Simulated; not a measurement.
# A series in volume scale on MgRh

Results calculated with an electronic-structure code, not measured. Periodic Kohn-Sham DFT of a crystal at fixed atoms, scaled to volume_scale times the given cell; pressure positive in compression, energy less spherical unpolarised free atoms, largest_vzz the field gradient of largest size among the nuclei.

The cell before it is scaled or strained (space group Pm-3m, No. 221):
```
CELL_PARAMETERS angstrom
3.09920 0.00000 0.00000
0.00000 3.09920 0.00000
0.00000 0.00000 3.09920
ATOMIC_POSITIONS crystal
Mg 0.00000 0.00000 0.00000
Rh 0.50000 0.50000 0.50000
```

Settings of every row: method all-electron PAW; functional PBE; relativity scalar; k mesh 13x13x13; filling fermi-dirac; smearing width 0.05 eV; nucleus gaussian.

Atom start moment: 0 on all atoms.

```csv
row,volume scale,V (Å³/atom),pressure (GPa)
1,0.9405,13.998,11.655
2,0.96,14.289,8.394
3,1,14.884,?
4,1.04,15.479,-1.895
5,1.06,15.777,-3.846
```

Question: what pressure should row 3 give?

Worked fit of pressure. Take u = (V_r/V)^(2/3) − 1 with V_r = 14.884 Å³ an atom, which is twice the finite (Eulerian) strain; such expansions in the strain, on which the Birch-Murnaghan equation of state is built, carry the rest volume and the bulk modulus. The shown rows have u = 0.04176, 0.02757, -0.02579, -0.0381. Least squares give pressure = 2.6958 + 192.054 × u + 536.68 × u² GPa; a straight line predicts inner rows, each left out in turn, worse (root mean square 0.4 against 0.015 GPa). The rows lie off it by 0.003, -0.005, 0.005, -0.004 (root mean square 0.0043 GPa). The pressure vanishes at u = -0.0146, or V = 15.22 Å³ an atom, and there the bulk modulus at fixed shape and fractions is B = −V dP/dV = (2/3)(1 + u) dP/du = 116 GPa. The withheld row has u = 0, so the fit gives 2.6958 + 192.054 × (0) + 536.68 × (0)² = 2.696 GPa.

The calculation gave 2.696 GPa. The fit meets it to the printed digit.

Cost: 5 timed runs behind this (inputs of 2 atoms) took 6.9 to 12 s of wall time each (median 10 s), on one thread (processor not recorded). The program was a development build.
